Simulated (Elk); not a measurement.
Files that Elk wrote for RbAu, in atomic units. Method: Elk 11.2.3 with local patches, DFT, PBE, all-electron APW+lo, Dirac cores, scalar-relativistic bands.

```xyz
2
Lattice="4.1046 0.0000 0.0000 0.0000 4.1046 0.0000 0.0000 0.0000 4.1046" Properties=species:S:1:pos:R:3 pbc="T T T"
Rb    2.0523    2.0523    2.0523
Au    0.0000    0.0000    0.0000
```

The cell is the one relaxed in the Materials Project (mp-30373), not relaxed further here; entries there can be hypothetical.

Numerical set-up: a Γ-centred 7×7×7 k mesh, Fermi–Dirac smearing of 0.0136 eV, R·Kmax = 8 on the mean sphere radius, lmax = 10, no spin polarisation; local orbitals for empty d or f shells were added to the species files; no run of a second program bears this one out, and levels, gaps and moments can depend on Elk's basis and start.

EVALCORE.OUT

```
Species :    1 (Rb), atom :    1
 n =  1, l =  0, k =  1 :   -551.9802283    
 n =  2, l =  0, k =  1 :   -73.46871400    
 n =  2, l =  1, k =  1 :   -66.60650504    
 n =  2, l =  1, k =  2 :   -64.37267667    
 n =  3, l =  0, k =  1 :   -10.65245930    
 n =  3, l =  1, k =  1 :   -8.194178148    
 n =  3, l =  1, k =  2 :   -7.858639230    
 n =  3, l =  2, k =  2 :   -3.558857949    
 n =  3, l =  2, k =  3 :   -3.501898098    
Species :    2 (Au), atom :    1
 n =  1, l =  0, k =  1 :   -2963.874188    
 n =  2, l =  0, k =  1 :   -522.3261898    
 n =  2, l =  1, k =  1 :   -500.7894105    
 n =  2, l =  1, k =  2 :   -433.3185945    
 n =  3, l =  0, k =  1 :   -123.0847593    
 n =  3, l =  1, k =  1 :   -113.4203374    
 n =  3, l =  1, k =  2 :   -98.52983353    
 n =  3, l =  2, k =  2 :   -82.52166526    
 n =  3, l =  2, k =  3 :   -79.32190338    
 n =  4, l =  0, k =  1 :   -26.51820576    
 n =  4, l =  1, k =  1 :   -22.39841075    
 n =  4, l =  1, k =  2 :   -18.82731952    
 n =  4, l =  2, k =  2 :   -12.09669795    
 n =  4, l =  2, k =  3 :   -11.43166016    
 n =  5, l =  0, k =  1 :   -3.711171303
```

LINENGY.OUT

```
Species : 1 (Rb), atom : 1
 APW functions :
  l = 0, energy derivative = 0 :   0.1500000000    
  l = 1, energy derivative = 0 :   0.1500000000    
  l = 2, energy derivative = 0 :   0.1500000000    
  l = 3, energy derivative = 0 :   0.1500000000    
  l = 4, energy derivative = 0 :   0.1500000000    
  l = 5, energy derivative = 0 :   0.1500000000    
  l = 6, energy derivative = 0 :   0.1500000000    
  l = 7, energy derivative = 0 :   0.1500000000    
  l = 8, energy derivative = 0 :   0.1500000000    
  l = 9, energy derivative = 0 :   0.1500000000    
  l = 10, energy derivative = 0 :   0.1500000000    
 local-orbital functions :
  l.o. = 1, l = 0, energy derivative = 0 :   0.1500000000    
  l.o. = 1, l = 0, energy derivative = 1 :   0.1500000000    
  l.o. = 2, l = 1, energy derivative = 0 :   0.1500000000    
  l.o. = 2, l = 1, energy derivative = 1 :   0.1500000000    
  l.o. = 3, l = 0, energy derivative = 0 :   0.1500000000    
  l.o. = 3, l = 0, energy derivative = 0 :  -0.8679483347    
  l.o. = 4, l = 1, energy derivative = 0 :   0.1500000000    
  l.o. = 4, l = 1, energy derivative = 0 :  -0.2416865722    
  l.o. = 5, l = 2, energy derivative = 0 :   0.3000000000    
  l.o. = 5, l = 2, energy derivative = 1 :   0.3000000000    
Species : 2 (Au), atom : 1
 APW functions :
  l = 0, energy derivative = 0 :   0.1500000000    
  l = 1, energy derivative = 0 :   0.1500000000    
  l = 2, energy derivative = 0 :   0.1500000000    
  l = 3, energy derivative = 0 :   0.1500000000    
  l = 4, energy derivative = 0 :   0.1500000000    
  l = 5, energy derivative = 0 :   0.1500000000    
  l = 6, energy derivative = 0 :   0.1500000000    
  l = 7, energy derivative = 0 :   0.1500000000    
  l = 8, energy derivative = 0 :   0.1500000000    
  l = 9, energy derivative = 0 :   0.1500000000    
  l = 10, energy derivative = 0 :   0.1500000000    
 local-orbital functions :
  l.o. = 1, l = 0, energy derivative = 0 :   0.1500000000    
  l.o. = 1, l = 0, energy derivative = 1 :   0.1500000000    
  l.o. = 2, l = 1, energy derivative = 0 :   0.1500000000    
  l.o. = 2, l = 1, energy derivative = 1 :   0.1500000000    
  l.o. = 3, l = 2, energy derivative = 0 :   0.1500000000    
  l.o. = 3, l = 2, energy derivative = 1 :   0.1500000000    
  l.o. = 4, l = 3, energy derivative = 0 :   0.1500000000    
  l.o. = 4, l = 3, energy derivative = 1 :   0.1500000000    
  l.o. = 5, l = 3, energy derivative = 0 :   0.1500000000    
  l.o. = 5, l = 3, energy derivative = 0 :   -2.719899348    
  l.o. = 6, l = 1, energy derivative = 0 :   0.1500000000    
  l.o. = 6, l = 1, energy derivative = 0 :   -1.924160178    
  l.o. = 7, l = 2, energy derivative = 0 :   0.1500000000    
  l.o. = 7, l = 2, energy derivative = 0 :   0.4261255420E-01
  l.o. = 8, l = 3, energy derivative = 0 :   0.1500000000    
  l.o. = 8, l = 3, energy derivative = 1 :   0.1500000000    
  l.o. = 8, l = 3, energy derivative = 2 :   0.1500000000
```

Q: The reference level, the valence-band top, lies at 0.11291 Ha. How far below it, in eV, is the 3p3/2 level of the first atom?

A: 216.92 eV.

Timing: the Elk run behind this (2 atoms in its input) took 1.7 min of wall time on one thread of Arm Neoverse N1. The command was `OMP_NUM_THREADS=1 elk`. The host was shared, so the time is rough.
